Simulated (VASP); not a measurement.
CuI (Marshite):

```
CELL_PARAMETERS angstrom
0.00000 3.03150 3.03150
3.03150 0.00000 3.03150
3.03150 3.03150 0.00000
ATOMIC_POSITIONS crystal
I 0.00000 0.00000 0.00000
Cu 0.75000 0.75000 0.75000
```

- Program: VASP 6.6.1
- Task: relaxation of cell and atoms
- Functional: PBEsol
- Dispersion: rVV10
- Potentials or basis: VASP PAW PBE potentials, release 64 (I, Cu)
- Cutoff: 600 eV
- k mesh: 6 × 6 × 6
- Occupations: gaussian, width 0.01 eV
- Spin: spin-orbit coupling, no magnetisation

At the start: pressure -2.8 GPa; volume 27.86 Å³/atom.

Task: How do energy, volume and symmetry change on relaxing?

Result: Over 4 steps the energy falls by 16.3 meV/atom and the volume is 26.17 Å³/atom (-6.1 %); space group F-43m (No. 216, to 0.05 Å).

Step by step:
```csv
step,energy change (eV),largest force (eV/Å),pressure (GPa),volume (Å³)
1,0.0000,0.0000,-2.76,55.72
2,-0.0325,0.0000,0.17,51.94
3,-0.0327,0.0000,0.18,52.13
4,-0.0326,0.0000,0.04,52.33
```

Final structure:
```
CELL_PARAMETERS angstrom
0.00000 2.96879 2.96879
2.96879 0.00000 2.96879
2.96879 2.96879 0.00000
ATOMIC_POSITIONS crystal
I 0.00000 0.00000 0.00000
Cu 0.75000 0.75000 0.75000
```

Caveat: the PAW data sets were made with another functional, which shifts forces and pressure a little; the run has no spin polarisation.

Timing: the VASP run behind this (2 atoms in its input) took 11 min on one MPI rank of Intel Xeon Platinum 8488C (Sapphire Rapids). Launch command: `mpirun -np 1 vasp_ncl > vasp.out`. The host was shared, so the time is rough.
